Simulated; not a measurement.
# What a change of settings does to a run on AgI

The cell is COD entry 1509387, as deposited and not checked against the literature; nothing was relaxed.

First run: DFT, PBE, all-electron LAPW, scalar-relativistic.

Command: `dft run input.yaml --threads 1 --pin off --max-ram 4096MiB --backend cpu --events-out ev --progress --plain --runs-dir out` The run took 39 s on 1 thread of Intel(R) Xeon(R) 6975P-C (Granite Rapids) (shared host), peak memory 0.45 GiB.

```yaml
crystal:
  lattice:
    - [4.58, 0.0, 0.0]
    - [0.0, 4.58, 0.0]
    - [0.0, 0.0, 6.0]
  atoms:
    - { symbol: Ag, position: [0.0, 0.0, 0.0] }
    - { symbol: Ag, position: [0.5, 0.5, 0.0] }
    - { symbol: I, position: [0.5, 0.0, 0.3] }
    - { symbol: I, position: [0.0, 0.5, 0.7] }
kpoints:
  mp_grid: { grid: [5, 5, 4] }
  band_path:
    path:
      - [0.0, 0.0, 0.0]
      - [0.0, 0.5, 0.0]
      - [0.5, 0.5, 0.0]
      - [0.0, 0.0, 0.0]
      - [0.0, 0.0, 0.5]
      - [0.0, 0.5, 0.5]
      - [0.5, 0.5, 0.5]
      - [0.0, 0.0, 0.5]
      - [0.0, 0.5, 0.0]
    npoints: 14
scf:
  occupations: { method: fermi_dirac, width: 0.01 }
hamiltonian:
  xc: pbe
  pseudopotentials: { kind: all_electron, lapw: { basis_error: 0.001 } }
output:
  forces: true
  stress: true
  eigenvalues: true
  populations: true
  dos: { projected: true, de: 0.2, e_range: [-14, 8] }
```

Result: converged; pressure 0.65 GPa; largest force 0.175 eV/Å; gap on the k mesh 1.31 eV (the mesh can miss the band edges); 9 SCF iterations.

No spin–orbit coupling, which matters for the heavy atoms here.

A second run of a changed input logged this at its end:

```
Error: YAML parse error: error: line 27 column 3: unknown field `conv_thr`, expected one of max_iter, algorithm, n_extra_bands, self_checks, convergence, lower_state_search, omitted_lower_state_checks, lower_solution_reach, mixing, occupations, eigensolver, initial_density, exx
  --> <input>:27:3
   |
25 | scf:
26 |   occupations: { method: fermi_dirac, width: 0.01 }
27 |   conv_thr: 400
   |   ^ unknown field `conv_thr`, expected one of max_iter, algorithm, n_extra_bands, self_checks, convergence, lower_state_search, omitted_lower_state_checks, lower_solution_reach, mixing, occupations, eigensolver, initial_density, exx
28 |   max_iter: 60
29 | hamiltonian:
   |
```

Q: What was wrong with the input?

A: A keyword of another program, by this change (others could give a like log):
```diff
@@ -25,4 +25,6 @@
 scf:
   occupations: { method: fermi_dirac, width: 0.01 }
+  conv_thr: 400
+  max_iter: 60
 hamiltonian:
   xc: pbe
@@ -33,4 +35,3 @@
   eigenvalues: true
   populations: true
-  dos: { projected: true, de: 0.2, e_range: [-14, 8] }
```
